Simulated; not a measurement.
# TiTeSe: the effect of target pressure

TiTeSe:

```xyz
3
Lattice="3.6851 0.0000 0.0000 -1.8426 3.1914 0.0000 0.0000 0.0000 6.6348" Properties=species:S:1:pos:R:3 pbc="T T T"
Te    1.8426    1.0638    1.6698
Se    0.0000    2.1276    5.1062
Ti    0.0000    0.0000    6.4935
```

The cell comes from a database or a generator and needn't be the stable form of this composition.

Alike in all runs:

| Quantity | Value |
| --- | --- |
| Program | unnamed code |
| Task | relaxation of cell and atoms |
| Functional | PBEsol |
| Potentials or basis | all-electron LAPW, scalar-relativistic |
| Basis error allowed | 0.002 eV/atom |
| k mesh | 8 × 8 × 4 |
| Occupations | fermi-dirac, width 0.05 eV |
| Spin | no spin polarisation |

Each run relaxes the cell or the atoms first.

Task: One run gave: relaxed volume 18.08 Å³/atom. Which target pressure did it use?
A. 30 GPa
B. 0 GPa
C. 10 GPa
D. 20 GPa
E. 5 GPa

Result: D.

| target pressure | relaxed volume (Å³/atom) |
| --- | --- |
| 0 GPa | 23.37 |
| 5 GPa | 21.00 |
| 10 GPa | 19.74 |
| 20 GPa | 18.08 |
| 30 GPa | 16.92 |

Caveats: this functional lacks dispersion, which binds the layers, so the pressure and a relaxed spacing across them are unreliable; the volume moved by over 15 % (some runs).

Time and hardware: 5 timed runs behind this (PBEsol cell relaxation; inputs of 3 atoms) took 83 to 99 s of wall time each (median 95 s), on 2 threads of Arm Neoverse V2. Launch command: `dft run input.yaml --threads 2 --pin off --max-ram 8192MiB --backend cpu --events-out ev --progress --plain --runs-dir out`. The hosts were shared, so the times are rough. The program was a development build.
